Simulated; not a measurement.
CaAlSiH: energy above lowest point and pressure against volume scale

Free energy against uniform scaling of the volume at fixed shape and fractions; periodic cell, basis, potentials, k mesh and filling as listed. The results are calculated, by an electronic-structure code.

The cell before it is scaled or strained (space group P3m1, No. 156):
```
CELL_PARAMETERS angstrom
4.15700 0.00000 0.00000
-2.07850 3.60010 0.00000
0.00000 0.00000 4.71380
ATOMIC_POSITIONS crystal
Ca 0.00000 0.00000 0.99992
Al 0.66667 0.33333 0.45711
Si 0.33333 0.66667 0.56589
H 0.66667 0.33333 0.08378
```

Settings of every row: functional PBEsol; dispersion none; potentials PAW; wave cutoff 500 eV; density cutoff 2000 eV; k mesh 5x5x4; k shift 0x0x0; occupations fermi dirac; smearing width 0.1 eV; spin none.

Limits: coarse k mesh, up to 40 meV an atom off; the cell comes from a prototype or a list of computed structures and needn't be the stable phase.

| row | volume scale | V (Å³/atom) | energy above lowest point (meV/atom) | pressure (GPa) |
| --- | --- | --- | --- | --- |
| 1 | 0.9406 | 16.589 | 2 | 1.73 |
| 2 | 0.9703 | 17.112 | 0 | -0.45 |
| 3 | 1 | 17.636 | 4.6 | -2.33 |
| 4 | 1.0297 | 18.16 | ? | ? |
| 5 | 1.0594 | 18.684 | 30.1 | -5.32 |

Question: what energy above lowest point and pressure should row 4 give?

Worked fit of energy above lowest point. Take u = (V_r/V)^(2/3) − 1 with V_r = 17.374 Å³ an atom, which is twice the finite (Eulerian) strain; such expansions in the strain, on which the Birch-Murnaghan equation of state is built, carry the rest volume and the bulk modulus. The shown rows have u = 0.0313, 0.01018, -0.00993, -0.04731. Least squares give energy above lowest point = 1.53 − 231.4 × u + 7873 × u² meV/atom; a straight line predicts inner rows, each left out in turn, worse (root mean square 7.6 against 0.015 meV/atom). All shown rows lie on it to the printed digit. Its lowest point lies at u = 0.0147, or V = 17 Å³ an atom, and the curvature there gives the bulk modulus at fixed shape and fractions, B = (4/9)(1 + u)² E″(u)/V = 67.9 GPa. Letting shape and atoms relax would as a rule lower it, by much in layered, chain or molecular crystals. The withheld row has u = -0.02907, so the fit gives 1.53 − 231.4 × (-0.02907) + 7873 × (-0.02907)² = 14.9 meV/atom.

The calculation gave 14.9 meV/atom. The fit meets it to the printed digit.

Worked fit of pressure. Take u = (V_r/V)^(2/3) − 1 with V_r = 17.374 Å³ an atom, which is twice the finite (Eulerian) strain; such expansions in the strain, on which the Birch-Murnaghan equation of state is built, carry the rest volume and the bulk modulus. The shown rows have u = 0.0313, 0.01018, -0.00993, -0.04731. Least squares give pressure = −1.425 + 93.45 × u + 235.2 × u² GPa; a straight line predicts inner rows, each left out in turn, worse (root mean square 0.23 against 0.00047 GPa). All shown rows lie on it to the printed digit. The pressure vanishes at u = 0.0147, or V = 17 Å³ an atom, and there the bulk modulus at fixed shape and fractions is B = −V dP/dV = (2/3)(1 + u) dP/du = 67.9 GPa. Letting shape and atoms relax would as a rule lower it, by much in layered, chain or molecular crystals. The withheld row has u = -0.02907, so the fit gives −1.425 + 93.45 × (-0.02907) + 235.2 × (-0.02907)² = -3.94 GPa.

The calculation gave -3.94 GPa. The fit meets it to the printed digit.

Run times: 5 timed runs behind this (inputs of 4 atoms) took 2.1 to 2.2 s of wall time each (median 2.2 s), on one thread of Arm Neoverse V1. The hosts were shared, and the program was a development build.
